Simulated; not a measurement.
# CsAuBr3 (I4/mmm): settings compared

One crystal, CsAuBr3, is run at these levels: PBEsol, r2SCAN; tasks: band structure.

Program: an electronic-structure code. These are calculated values, not measurements. Logs are shortened: lines on timing, memory, paths and dates and some standing lists are left out, and cuts for length are marked.

## Step 1: The crystal as given

It takes space group I4/mmm (No. 139, tetragonal). Conventional cell: a = 7.759 Å, b = 7.759 Å, c = 11.308 Å, α = 90.00°, β = 90.00°, γ = 90.00°. Au (site symmetry 4/mmm) has 2 Br at 2.40 Å as nearest neighbours. Au (site symmetry 4/mmm) has 4 Br at 2.44 Å as nearest neighbours. Cs (site symmetry -4m2) is surrounded by 12 Br at 3.90 to 3.95 Å. Br (site symmetry 4mm) has 1 Au at 2.40 Å as nearest neighbours. Br (site symmetry m2m) has 1 Au at 2.44 Å as nearest neighbours.

## Step 2: Band structure, PBEsol

input.yaml reads:

```yaml
crystal:
  lattice:
    - [-3.8796, 3.8796, 5.65395]
    - [3.8796, -3.8796, 5.65395]
    - [3.8796, 3.8796, -5.65395]
  atoms:
    - { symbol: Au, position: [0.5, 0.5, 0.0] }
    - { symbol: Au, position: [0.0, 0.0, 0.0] }
    - { symbol: Cs, position: [0.25, 0.75, 0.5] }
    - { symbol: Cs, position: [0.75, 0.25, 0.5] }
    - { symbol: Br, position: [0.2878, 0.2878, 0.0] }
    - { symbol: Br, position: [0.7122, 0.7122, 0.0] }
    - { symbol: Br, position: [0.778, 0.222, 0.0] }
    - { symbol: Br, position: [0.778, 0.778, 0.556] }
    - { symbol: Br, position: [0.222, 0.778, 0.0] }
    - { symbol: Br, position: [0.222, 0.222, 0.444] }
hamiltonian:
  xc: pbesol
  pseudopotentials: { kind: paw }
kpoints:
  mp_grid: { grid: [5, 5, 5] }
  band_path:
    path:
      - [[0.0, 0.0, 0.0], [0.0, 0.0, 0.5], [-0.2354181695, 0.2354181695, 0.5], [-0.3677090848, 0.3677090848, 0.3677090848], [0.0, 0.0, 0.0], [0.5, 0.5, -0.5], [0.3677090848, 0.6322909152, -0.3677090848], [0.0, 0.5, 0.0], [0.25, 0.25, 0.25], [0.5, 0.5, -0.2354181695], [0.5, 0.5, -0.5]]
      - [[0.0, 0.0, 0.5], [0.25, 0.25, 0.25]]
    npoints: 10
scf:
  occupations: { method: fermi_dirac, width: 0.05 }
  n_extra_bands: 25
output:
  forces: true
  stress: true
  eigenvalues: true
  fatbands: true
  write_density: true
  write_potential: true
  elf: true
  volumetric_format: npy
```

Potentials or basis: built-in PAW.

Run with:

```
$ dft run input.yaml --threads 4 --pin off --max-ram 11264MiB --backend cpu --events-out ev --progress --plain --runs-dir out
```

The log of the run:

```text
Warning: RAYON_NUM_THREADS=4 ignored (pool sized by the plan → 4); use --threads N
scf.n_extra_bands = 25 over 49 filled bands (N_el = 98.0): the run solves 74 bands
Engine: dft, x86_64-unknown-linux-gnu
Pseudopotentials: kind: paw
Pseudopotential: Au, paw, valence charge 19, recommended cutoff 420 eV (normal), Au.paw
Pseudopotential: Cs, paw, valence charge 9, recommended cutoff 420 eV (normal), Cs.paw
Pseudopotential: Br, paw, valence charge 7, recommended cutoff 420 eV (normal), Br.paw
Functional definition: PBEsol
  exchange = pbesol_x
  correlation = pbesol_c
Crystal: 10 atoms, lattice volume = 340.397 Å³
Basis set: ecut = 420 eV, 6639 PW (Γ), exchange–correlation on 108×108×108 points (8 copies of the dense FFT grid, shifted against one another)
Bands: 74, of which v1, the nominal top of the filled ones, is band 49 counted from 1 (48 counted from 0)
Symmetry: 16 space group operations
Space group: I4/mmm (ITA 139), of the structure as read, at distance tolerance 7.0e-5 Å
k-points: 18 of 125
Non-local potential: Au, projectors of the file, l = 0: 3, l = 1: 2, l = 2: 2, l = 3: 1
Non-local potential: Cs, projectors of the file, l = 0: 3, l = 1: 2, l = 2: 2, l = 3: 2
Non-local potential: Br, projectors of the file, l = 0: 2, l = 1: 2, l = 2: 2
PAW form: soft (Blöchl's): semilocal exchange-correlation on the pseudo side does not see the compensation charge
PAW frozen core: Au, regenerated for the run's functional, and the local potential with it (the file was generated under x = pbe(κ = 0.804, μ = 0.2195149727645171), c = pbe(β = 0.06672455060314922))
PAW frozen core: Cs, regenerated for the run's functional, and the local potential with it (the file was generated under x = pbe(κ = 0.804, μ = 0.2195149727645171), c = pbe(β = 0.06672455060314922))
PAW frozen core: Br, regenerated for the run's functional, and the local potential with it (the file was generated under x = pbe(κ = 0.804, μ = 0.2195149727645171), c = pbe(β = 0.06672455060314922))
[... 29 lines left out ...]
  E_nonlocal   = 640.691646
  E_hartree    = 3922.507856
  E_xc         = -2365.860098
  E_vxc        = -1422.252353  (∫ρ·V_xc dr)
  E_paw        = -42316.367788  (= ΣΔE_a)
  E_vpaw       = -841.689891  (= ΣTr[D̂ρ^β])
  E_aug_tail   = 0.002689  (compensation charges beyond the density's cutoff)
  E_ewald      = -6119.742851
  E_core_change = 1.460900  (= ΣΔE_core)
  E_smearing   = -0.000012  (= −TS)
  E_closure    = -0.000000  (closes the sum)
  Σ components = -53613.469161   (vs F -53613.469161, Δ=0.00e0)
--- Forces (eV/Å), atoms counted from 1 ---
  atom   1  Au    -0.00000000     0.00000000    -0.00000000
  atom   2  Au    -0.00000000     0.00000000    -0.00000000
  atom   3  Cs     0.00000000    -0.00000000     0.00000000
  atom   4  Cs    -0.00000000    -0.00000000     0.00000000
  atom   5  Br     0.00000000    -0.00000000    -0.19967554
  atom   6  Br     0.00000000    -0.00000000     0.19967554
  atom   7  Br     0.35428141    -0.35428141     0.00000000
  atom   8  Br    -0.35428141    -0.35428141     0.00000000
  atom   9  Br    -0.35428141     0.35428141    -0.00000000
  atom  10  Br     0.35428141     0.35428141     0.00000000
  max |Σ_I F_I| component: 2.22e-16 eV/Å
--- Stress (GPa, compression-positive) ---
        0.542486       0.000000       0.000000
        0.000000       0.542486      -0.000000
        0.000000       0.000000       0.348034
  P = ⅓ Tr σ = 0.4777 GPa (4.777 kbar)
--- Band table (eV; the first three rows and the last of 18) ---
  k-point 0: bands = ["-101.2029", "-99.8365", "-52.7966", "-52.7966", "-52.1898", "-51.5319", "-51.1205", "-51.1205", "-16.0254", "-16.0171", "-10.4320", "-9.8459", "-9.8459", "-9.8354", "-9.8193", "-9.6332", "-2.9458", "-2.9458", "-2.9397", "-2.8568", "-2.8446", "-2.8446", "-1.7474", "-1.5008", "-0.9080", "-0.6407", "0.1131", "0.1131", "0.7813", "0.7813", "0.8502", "0.8502", "1.0575", "1.2980", "1.7847", "1.8636", "2.6755", "2.6755", "2.7342", "2.7889", "2.9233", "3.0498", "3.0498", "3.1218", "3.1218", "3.4678", "3.5932", "3.7331", "3.7331", "5.9420", "7.1024", "8.5585", "9.0332", "9.1091", "9.1867", "9.2120", "9.2120", "9.8783", "10.4712", "10.4712", "10.4891", "11.4122", "11.4895", "11.5561", "11.5561", "11.8482", "12.0305", "13.2063", "13.6481", "13.6481", "13.7674", "13.7674", "13.9336", "14.5229"]
  k-point 1: bands = ["-101.2029", "-99.8365", "-52.7966", "-52.7966", "-52.1898", "-51.5319", "-51.1205", "-51.1205", "-16.0241", "-16.0179", "-10.3993", "-9.9422", "-9.8489", "-9.8261", "-9.7756", "-9.6363", "-2.9206", "-2.9137", "-2.8946", "-2.8465", "-2.8415", "-2.8339", "-1.6279", "-1.4577", "-0.9217", "-0.6415", "0.0783", "0.1453", "0.3998", "0.7597", "0.8144", "0.8348", "1.1278", "1.3683", "1.7547", "2.0517", "2.5965", "2.6479", "2.6520", "2.6778", "2.7667", "2.8824", "3.0482", "3.0594", "3.1247", "3.4583", "3.6230", "3.7197", "3.9355", "5.5517", "7.2781", "8.9167", "9.2919", "9.3995", "9.4700", "9.5687", "9.8927", "10.2346", "10.4425", "10.5076", "10.6736", "10.8050", "11.5017", "11.5751", "11.6735", "12.0626", "12.6065", "12.9479", "13.0417", "13.4256", "13.6455", "13.8330", "13.8839", "14.0180"]
  k-point 2: bands = ["-101.2029", "-99.8365", "-52.7966", "-52.7966", "-52.1898", "-51.5319", "-51.1205", "-51.1205", "-16.0221", "-16.0193", "-10.3510", "-10.0021", "-9.8538", "-9.8451", "-9.7600", "-9.6413", "-2.8775", "-2.8678", "-2.8359", "-2.8320", "-2.8199", "-2.8070", "-1.6781", "-1.3722", "-0.9299", "-0.6446", "0.0133", "0.1750", "0.7328", "0.7599", "0.8110", "0.8835", "1.1720", "1.3851", "1.7552", "2.0706", "2.3631", "2.4185", "2.4407", "2.4590", "2.7781", "2.8896", "2.9194", "2.9349", "2.9881", "3.1932", "3.3900", "3.5041", "3.7013", "5.9697", "8.2443", "9.6503", "9.9590", "10.0194", "10.0205", "10.2994", "10.3805", "10.5930", "10.6280", "10.9816", "11.0751", "11.1420", "11.4127", "11.7400", "11.7739", "11.9222", "12.2354", "12.2693", "12.3997", "12.8442", "12.9941", "13.3558", "13.3944", "13.4782"]
  k-point 17: bands = ["-101.2029", "-99.8365", "-52.7966", "-52.7966", "-52.1898", "-51.5319", "-51.1205", "-51.1205", "-16.0220", "-16.0193", "-10.3743", "-9.9625", "-9.8496", "-9.8195", "-9.8075", "-9.6379", "-2.8739", "-2.8635", "-2.8383", "-2.8333", "-2.8155", "-2.8047", "-1.4956", "-1.4933", "-0.9817", "-0.7254", "0.1498", "0.1562", "0.5969", "0.7058", "0.7148", "0.7551", "1.3747", "1.5191", "1.6862", "2.0351", "2.0939", "2.4707", "2.5403", "2.5672", "2.6244", "2.7591", "3.0220", "3.1046", "3.1101", "3.4097", "3.5044", "3.5543", "3.5929", "5.6445", "8.6028", "9.0716", "9.8326", "10.2996", "10.4892", "10.5062", "10.5186", "10.6364", "10.7281", "10.8862", "10.9875", "11.1773", "11.2741", "11.5138", "11.6188", "11.8844", "12.0547", "12.0998", "12.4541", "12.8217", "12.9237", "13.0409", "13.4403", "13.4493"]
```

Run time: 47 s. Hardware: 4 threads of AMD EPYC 7R43 (Zen 3), shared host; peak memory 1.9 GiB.

What came out:

```yaml
Free_energy: -53613.4692 eV
Pressure: 0.5 GPa
Largest_force: 0.501 eV/Å
Band_gap_on_the_k_mesh: 0.95 eV, direct
Band_gap_along_the_path: 0.87 eV, indirect (least direct gap 0.89 eV)
```

Forces on the atoms (eV/Å):
```
Au   0.000  0.000  0.000
Au   0.000  0.000  0.000
Cs   0.000  0.000  0.000
Cs   0.000  0.000  0.000
Br   0.000  0.000 -0.200
Br   0.000  0.000  0.200
Br   0.354 -0.354  0.000
Br  -0.354 -0.354  0.000
Br  -0.354  0.354  0.000
Br   0.354  0.354  0.000
```

Levels at the corners of the path, in eV from the valence-band top:
```
point  band 46  band 47  band 48  band 49  band 50  band 51  band 52  band 53
    Γ    -0.72    -0.59    -0.45    -0.45     1.75     2.92     4.37     4.85
    X    -0.98    -0.79    -0.70    -0.49     1.86     4.43     5.65     5.73
    Y    -0.77    -0.66    -0.58    -0.44     1.26     4.62     4.71     6.03
    S    -0.73    -0.65    -0.59    -0.58     1.29     4.45     4.56     5.76
    Γ    -0.72    -0.59    -0.45    -0.45     1.75     2.92     4.37     4.85
    Z    -1.06    -0.61    -0.60    -0.60     1.75     4.35     5.45     5.82
   S1    -0.73    -0.65    -0.59    -0.58     1.29     4.45     4.56     5.76
    N    -0.82    -0.78    -0.58    -0.09     0.87     3.62     3.85     5.49
    P    -1.00    -0.80    -0.69    -0.69     1.68     4.21     5.13     6.18
   Y1    -0.77    -0.66    -0.58    -0.44     1.26     4.62     4.71     6.03
    Z    -1.06    -0.61    -0.60    -0.60     1.75     4.35     5.45     5.82
    X    -0.98    -0.79    -0.70    -0.49     1.86     4.43     5.65     5.73
    P    -1.00    -0.80    -0.69    -0.69     1.68     4.21     5.13     6.18
```

Caveat: the k mesh misses the band edges, so the gap on the mesh is wider than the one along the path; spin-orbit coupling is left out, which moves the levels of the heavy elements; the PAW data sets come from PBE, with cores solved anew for the run's functional, which leaves a small shift of forces and pressure. A hybrid or GW would open this gap; PBEsol tends to underestimate it.

## Step 3: Band structure, r2SCAN

input.yaml, as its differences from that of step 2:

```diff
@@ -17,3 +17,3 @@
 hamiltonian:
-  xc: pbesol
+  xc: r2scan
   pseudopotentials: { kind: paw }
@@ -33,6 +33,2 @@
   eigenvalues: true
-  fatbands: true
-  write_density: true
-  write_potential: true
-  elf: true
-  volumetric_format: npy
+  fatbands: false
```

Potentials or basis: built-in PAW.

Run with:

```
$ dft run input.yaml --threads 4 --pin off --max-ram 11264MiB --backend cpu --events-out ev --progress --plain --runs-dir out
```

The log of the run:

```text
Warning: RAYON_NUM_THREADS=4 ignored (pool sized by the plan → 4); use --threads N
scf.n_extra_bands = 25 over 49 filled bands (N_el = 98.0): the run solves 74 bands
[... 85 lines left out ...]
  k-point 2: bands = ["-103.4923", "-101.9356", "-54.5399", "-54.5399", "-53.9322", "-53.0967", "-52.6912", "-52.6912", "-16.8206", "-16.8177", "-11.0814", "-10.7026", "-10.5723", "-10.5636", "-10.4527", "-10.3065", "-3.3345", "-3.3294", "-3.2967", "-3.2924", "-3.2814", "-3.2687", "-1.9978", "-1.6663", "-1.1870", "-1.0127", "-0.3279", "-0.1812", "0.4838", "0.5259", "0.5505", "0.6345", "0.9426", "1.1470", "1.5152", "1.8240", "2.1262", "2.1586", "2.1610", "2.3268", "2.4747", "2.5979", "2.6826", "2.6912", "2.7451", "2.8932", "3.0903", "3.2885", "3.4523", "5.9113", "8.5438", "10.0586", "10.3110", "10.3894", "10.5138", "10.8044", "10.8168", "11.0009", "11.0611", "11.3725", "11.5242", "11.7179", "11.8606", "12.2032", "12.2411", "12.3660", "12.6298", "12.7604", "12.8598", "13.3886", "13.5494", "13.8832", "13.9204", "14.0281"]
  k-point 17: bands = ["-103.4923", "-101.9356", "-54.5399", "-54.5399", "-53.9322", "-53.0967", "-52.6912", "-52.6912", "-16.8205", "-16.8178", "-11.1072", "-10.6561", "-10.5685", "-10.5395", "-10.5031", "-10.3026", "-3.3315", "-3.3213", "-3.2986", "-3.2942", "-3.2767", "-3.2704", "-1.8262", "-1.7918", "-1.2193", "-1.0903", "-0.2052", "-0.1996", "0.3590", "0.4576", "0.4635", "0.5073", "1.1592", "1.2821", "1.4433", "1.8272", "1.8335", "2.2225", "2.2764", "2.3153", "2.3343", "2.4786", "2.7464", "2.8072", "2.8154", "3.1936", "3.2915", "3.3363", "3.3714", "5.5827", "8.8961", "9.4325", "10.3094", "10.6262", "10.9526", "10.9644", "10.9705", "11.0493", "11.1720", "11.3196", "11.4430", "11.6553", "11.7657", "11.9503", "12.0526", "12.4139", "12.5692", "12.5706", "12.9231", "13.3604", "13.4744", "13.4934", "13.9657", "14.0064"]
```

Run time: 48 s. Hardware: 4 threads of AMD EPYC 7R43 (Zen 3), shared host; peak memory 2.7 GiB.

Results:

```
Free energy             : -54466.3797 eV
Pressure                : 1.6 GPa
Largest force           : 0.562 eV/Å
Band gap on the k mesh  : 1.02 eV, direct
Band gap along the path : 0.94 eV, indirect (least direct gap 0.97 eV)
```

Forces in eV/Å, atoms in the order of the input:
```
Au   0.000  0.000  0.000
Au   0.000  0.000  0.000
Cs   0.000  0.000  0.000
Cs   0.000  0.000  0.000
Br   0.000  0.000 -0.365
Br   0.000  0.000  0.365
Br   0.397 -0.397  0.000
Br  -0.397 -0.397  0.000
Br  -0.397  0.397  0.000
Br   0.397  0.397  0.000
```

Levels at the corners of the path, in eV from the valence-band top:
| point | band 47 | band 48 | band 49 | band 50 | band 51 | band 52 |
| --- | --- | --- | --- | --- | --- | --- |
| Γ | -0.61 | -0.58 | -0.58 | 1.80 | 3.30 | 4.99 |
| X | -0.98 | -0.80 | -0.62 | 1.92 | 4.83 | 6.15 |
| Y | -0.76 | -0.69 | -0.48 | 1.35 | 5.05 | 5.13 |
| S | -0.75 | -0.69 | -0.58 | 1.35 | 4.87 | 5.03 |
| Γ | -0.61 | -0.58 | -0.58 | 1.80 | 3.30 | 4.99 |
| Z | -0.81 | -0.71 | -0.71 | 1.79 | 4.75 | 6.04 |
| S1 | -0.75 | -0.69 | -0.58 | 1.35 | 4.87 | 5.03 |
| N | -0.87 | -0.69 | -0.10 | 0.95 | 4.10 | 4.32 |
| P | -0.98 | -0.80 | -0.80 | 1.78 | 4.63 | 5.55 |
| Y1 | -0.76 | -0.69 | -0.48 | 1.35 | 5.05 | 5.13 |
| Z | -0.81 | -0.71 | -0.71 | 1.79 | 4.75 | 6.04 |
| X | -0.98 | -0.80 | -0.62 | 1.92 | 4.83 | 6.15 |
| P | -0.98 | -0.80 | -0.80 | 1.78 | 4.63 | 5.55 |

Caveat: the k mesh misses the band edges, so the gap on the mesh is wider than the one along the path; spin-orbit coupling is left out, which moves the levels of the heavy elements; the PAW data sets come from PBE, with cores solved anew for the run's functional, which leaves a small shift of forces and pressure. r2SCAN opens gaps a little over a GGA but as a rule still falls short of measured ones.
